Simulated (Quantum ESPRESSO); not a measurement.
A calculation with Quantum ESPRESSO 7.5 of LiO (ASE script, structure typed inline):

File run.py:

```python
import numpy as np
from ase.calculators.espresso import Espresso, EspressoProfile
from ase import Atoms

atoms = Atoms(['O', 'Li'],
              cell=[[2.671606, 0.0, 0.0], [0.0, 2.671606, 0.0], [0.0, 0.0, 2.131882]],
              scaled_positions=[[0.5, 0.5, 0.5], [0.0, 0.0, 0.0]],
              pbc=True)

input_data = {
    'control': {'calculation': 'scf', 'prefix': 'pwscf', 'outdir': './tmp', 'tprnfor': True, 'tstress': True, 'disk_io': 'nowf'},
    'system': {'ecutwfc': 55.0, 'ecutrho': 440.0, 'nbnd': 10, 'occupations': 'smearing', 'smearing': 'fd', 'degauss': 0.00367493},
    'electrons': {'conv_thr': 4e-10, 'electron_maxstep': 120, 'mixing_beta': 0.5},
}
pseudopotentials = {'O': 'O.pbe-n-kjpaw_psl.0.1.UPF', 'Li': 'li_pbe_v1.4.uspp.F.UPF'}
profile = EspressoProfile(command='pw.x', pseudo_dir='pseudo')
dft = Espresso(profile=profile, input_data=input_data, pseudopotentials=pseudopotentials, kpts=(10, 10, 12), koffset=(0, 0, 0))
atoms.calc = dft

print(f'energy {atoms.get_potential_energy():.8f} eV')
print('forces (eV/A)')
print(np.round(atoms.get_forces(), 6))
print('stress (eV/A^3, Voigt)')
print(np.round(atoms.get_stress(), 8))
print(f'Fermi level {dft.get_fermi_level():.4f} eV')
```

Potentials or basis: SSSP 1.3 efficiency PBE.

Run with:

```console
$ OMP_NUM_THREADS=1 python run.py
```

The cell comes from a database or a generator and needn't be the stable form of this composition.

Problem. Write the same calculation in another form: native input, structure typed inline.

Solution. As run:

pw.in

```
&CONTROL
  calculation = 'scf'
  prefix = 'pwscf'
  outdir = './tmp'
  pseudo_dir = './pseudo'
  tprnfor = .true.
  tstress = .true.
  disk_io = 'low'
/
&SYSTEM
  ibrav = 0
  celldm(1) = 8
  nat = 2
  ntyp = 2
  ecutwfc = 55
  ecutrho = 440
  nbnd = 10
  occupations = 'smearing'
  smearing = 'fd'
  degauss = 0.00367493
/
&ELECTRONS
  conv_thr = 4d-10
  electron_maxstep = 120
  mixing_beta = 0.5
/
ATOMIC_SPECIES
O     15.9990 O.pbe-n-kjpaw_psl.0.1.UPF
Li     6.9400 li_pbe_v1.4.uspp.F.UPF
CELL_PARAMETERS alat
  0.6310754566134   0.0000000000000   0.0000000000000
  0.0000000000000   0.6310754566134   0.0000000000000
  0.0000000000000   0.0000000000000   0.5035841387524
ATOMIC_POSITIONS crystal
O      0.5000000000    0.5000000000    0.5000000000
Li     0.0000000000    0.0000000000    0.0000000000
K_POINTS automatic
10 10 12 0 0 0
```

Contents of pp_density.in:

```
&INPUTPP
  prefix = 'pwscf'
  outdir = './tmp'
  filplot = 'density.dat'
  plot_num = 0
/
&PLOT
  nfile = 1
  filepp(1) = 'density.dat'
  iflag = 3
  output_format = 6
  fileout = 'density.cube'
/
```

File pp_potential.in:

```
&INPUTPP
  prefix = 'pwscf'
  outdir = './tmp'
  filplot = 'potential.dat'
  plot_num = 11
/
&PLOT
  nfile = 1
  filepp(1) = 'potential.dat'
  iflag = 3
  output_format = 6
  fileout = 'potential.cube'
/
```

Potentials or basis: SSSP 1.3 efficiency PBE.

Command:

```sh
$ OMP_NUM_THREADS=1 pw.x -in pw.in > pw.out
$ OMP_NUM_THREADS=1 pp.x -in pp_density.in > pp_density.out
$ OMP_NUM_THREADS=1 pp.x -in pp_potential.in > pp_potential.out
```

Both were run:

|  | ASE script, structure typed inline | native input, structure typed inline |
| --- | --- | --- |
| Pressure | -1.7 GPa | -1.7 GPa |
| Band gap on the k mesh | none (metal or under the smearing width) | none (metal or under the smearing width) |

Keys that steer only the numerical path or the files written may differ.

Caveat: an odd number of electrons without spin polarisation forces a metal; a magnetic or distorted state may lie lower.

Two timed runs behind this (PBE single point; inputs of 2 atoms) took 11 s of wall time each, on one thread of Arm Neoverse V2. The hosts were shared, so the times are rough.
